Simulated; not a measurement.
## How much do the gradients of LiH₇S₄O₁₆ depend on the method?

Cell: a computed structure from the Materials Project (it need not be an observed phase).

```yaml
crystal:
  lattice:
    - [5.06768, 0.00000, 0.00000]
    - [1.14745, 7.24411, 0.00000]
    - [0.43728, 1.19583, 8.72327]
  atoms:
    - { symbol: Li, position: [0.49923, 0.50261, 0.51437] }
    - { symbol: H, position: [0.81031, 0.07166, 0.82425] }
    - { symbol: H, position: [0.18470, 0.92024, 0.16972] }
    - { symbol: H, position: [0.05865, 0.57919, 0.76707] }
    - { symbol: H, position: [0.92898, 0.42429, 0.23913] }
    - { symbol: H, position: [0.63168, 0.97703, 0.32343] }
    - { symbol: H, position: [0.37206, 0.01751, 0.67959] }
    - { symbol: H, position: [0.47183, 0.47823, 0.00382] }
    - { symbol: S, position: [0.97026, 0.75842, 0.33714] }
    - { symbol: S, position: [0.03256, 0.23730, 0.66303] }
    - { symbol: S, position: [0.66867, 0.72353, 0.81596] }
    - { symbol: S, position: [0.31494, 0.27439, 0.18809] }
    - { symbol: O, position: [0.19562, 0.71718, 0.43557] }
    - { symbol: O, position: [0.81001, 0.28180, 0.56217] }
    - { symbol: O, position: [0.98359, 0.69084, 0.81803] }
    - { symbol: O, position: [0.00312, 0.30957, 0.18975] }
    - { symbol: O, position: [0.60243, 0.93063, 0.79492] }
    - { symbol: O, position: [0.38498, 0.07037, 0.20651] }
    - { symbol: O, position: [0.81331, 0.61156, 0.32445] }
    - { symbol: O, position: [0.18721, 0.38445, 0.67975] }
    - { symbol: O, position: [0.58607, 0.63911, 0.69058] }
    - { symbol: O, position: [0.41323, 0.36836, 0.30150] }
    - { symbol: O, position: [0.78701, 0.92691, 0.39358] }
    - { symbol: O, position: [0.21887, 0.07134, 0.60594] }
    - { symbol: O, position: [0.57096, 0.64707, 0.96843] }
    - { symbol: O, position: [0.40401, 0.34422, 0.02552] }
    - { symbol: O, position: [0.05673, 0.82740, 0.16885] }
    - { symbol: O, position: [0.93897, 0.16479, 0.82887] }
```

Atoms are numbered from 1 in the order listed; like atoms form one site, named after its first atom.

First run. Computed with an electronic-structure code: DFT, PBE, plane waves and PAW, scalar-relativistic, 420 eV cutoff, Γ-centred 5×4×3 k-points, Fermi–Dirac smearing 0.02 eV.

| site | atom | V_zz (10²¹ V/m²) | η |
| --- | --- | --- | --- |
| H4 | 4 | 2.92 | 0.16 |
| H8 | 8 | 1.32 | 0.25 |
| S9 | 9 | 4.66 | 0.96 |
| S10 | 10 | 4.55 | 0.92 |
| S12 | 12 | -3.31 | 0.82 |
| O15 | 15 | 15.28 | 0.91 |
| O16 | 16 | 15.26 | 0.84 |
| O17 | 17 | 13.85 | 0.42 |
| O18 | 18 | 13.55 | 0.36 |
| O23 | 23 | 15.07 | 0.80 |
| O24 | 24 | 14.92 | 0.77 |
| O25 | 25 | 13.84 | 0.17 |
| O26 | 26 | 15.15 | 0.53 |
| O27 | 27 | 14.74 | 0.85 |

Second run. The same atoms and settings, except that the functional is r2SCAN and the cutoff is 500 eV.

Problem. What does the second run give?

Solution. 

```json
{"site": "H4", "atom": "4", "V_zz": "2.82", "η": "0.17", "change of V_zz": "-0.10"}
{"site": "H8", "atom": "8", "V_zz": "1.21", "η": "0.28", "change of V_zz": "-0.11"}
{"site": "S9", "atom": "9", "V_zz": "4.93", "η": "0.99", "change of V_zz": "+0.27"}
{"site": "S10", "atom": "10", "V_zz": "4.81", "η": "0.96", "change of V_zz": "+0.26"}
{"site": "S12", "atom": "12", "V_zz": "-3.59", "η": "0.81", "change of V_zz": "-0.28"}
{"site": "O15", "atom": "15", "V_zz": "15.69", "η": "0.92", "change of V_zz": "+0.41"}
{"site": "O16", "atom": "16", "V_zz": "15.67", "η": "0.84", "change of V_zz": "+0.41"}
{"site": "O17", "atom": "17", "V_zz": "14.34", "η": "0.40", "change of V_zz": "+0.49"}
{"site": "O18", "atom": "18", "V_zz": "14.02", "η": "0.33", "change of V_zz": "+0.47"}
{"site": "O23", "atom": "23", "V_zz": "15.49", "η": "0.81", "change of V_zz": "+0.42"}
{"site": "O24", "atom": "24", "V_zz": "15.35", "η": "0.77", "change of V_zz": "+0.43"}
{"site": "O25", "atom": "25", "V_zz": "14.32", "η": "0.16", "change of V_zz": "+0.48"}
{"site": "O26", "atom": "26", "V_zz": "15.60", "η": "0.53", "change of V_zz": "+0.45"}
{"site": "O27", "atom": "27", "V_zz": "15.17", "η": "0.86", "change of V_zz": "+0.43"}
```

The largest change of V_zz is on O17, from 13.85 to 14.34. In per cent, |V_zz| changes by -8 to -4 on H, +6 to +8 on S, +3 on O (all sites that start above 0.5). The table leaves out 14 of the 28 sites, with |V_zz| up to 15.14; their tensors move by 0.46 at most along any direction. The statements above cover all sites.

With these PAW files V_zz is typically within 2 to 3 % of all-electron values, but misses above 10 % occur on Li.
For the first run: The largest force is 0.4 eV/Å, so the atoms aren't at the calculated equilibrium and relaxing them would move these values.
For the second run: The largest force is 0.6 eV/Å, so the atoms aren't at the calculated equilibrium and relaxing them would move these values.

Of two timed runs behind this (inputs of 28 atoms), the shorter took 2.9 min of wall time and the longer 5.5 min, on one thread of Arm Neoverse V1. Launch command: `dft run input.yaml --threads 1 --pin off --max-ram 2560MiB --backend cpu --events-out ev --progress --plain --runs-dir out`. The hosts were shared with other jobs. The program was a development build.
